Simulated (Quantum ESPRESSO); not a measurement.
The system is MnSe.

```xyz
2
Lattice="0.0000 2.7343 2.7343 2.7343 0.0000 2.7343 2.7343 2.7343 0.0000" Properties=species:S:1:pos:R:3 pbc="T T T"
Se    2.7343    2.7343    2.7343
Mn    0.0000    0.0000    0.0000
```

The cell is a database's computed one.

Base run:

```yaml
Program: Quantum ESPRESSO 7.5
Functional: PBEsol
Potentials_or_basis: PseudoDojo 0.4.1 SR PBEsol standard
Cutoff: 1306 eV
Density_cutoff: 5225 eV
k_mesh: 8 × 8 × 8
Occupations: fermi-dirac, width 0.05 eV
Spin: collinear spin, ferromagnetic start
Starting_moments: "[0.0, 4.0] μB"
```

Its results: band gap on the k mesh none (metal or under the smearing width); pressure -5.9 GPa; net moment 4.72 μB per cell; site moments Se +0.11; Mn +4.29 μB.

Question: The run is repeated on the same cell with these changes: functional from PBEsol to PBE; potentials or basis from PseudoDojo 0.4.1 SR PBEsol standard to PseudoDojo 0.4.1 SR PBE standard. What comes out?

Answer: Band gap on the k mesh none (metal or under the smearing width); pressure -1.9 GPa; net moment 4.76 μB per cell; site moments Se +0.11; Mn +4.32 μB.

Caveats: a cell with one magnetic atom can't hold antiferromagnetic order, which such compounds often take; semilocal functionals often make such compounds metallic where correlation or magnetic order opens a gap, which also shifts bond lengths.

Wall time of the runs with 2 atoms in the input: PBEsol band structure, 2.6 min on one thread of Intel Xeon Platinum 8488C (Sapphire Rapids); PBE band structure, 4.2 min on one thread of Arm Neoverse V1. This isn't a like-for-like benchmark. The hosts were shared with other jobs, which can slow a run.
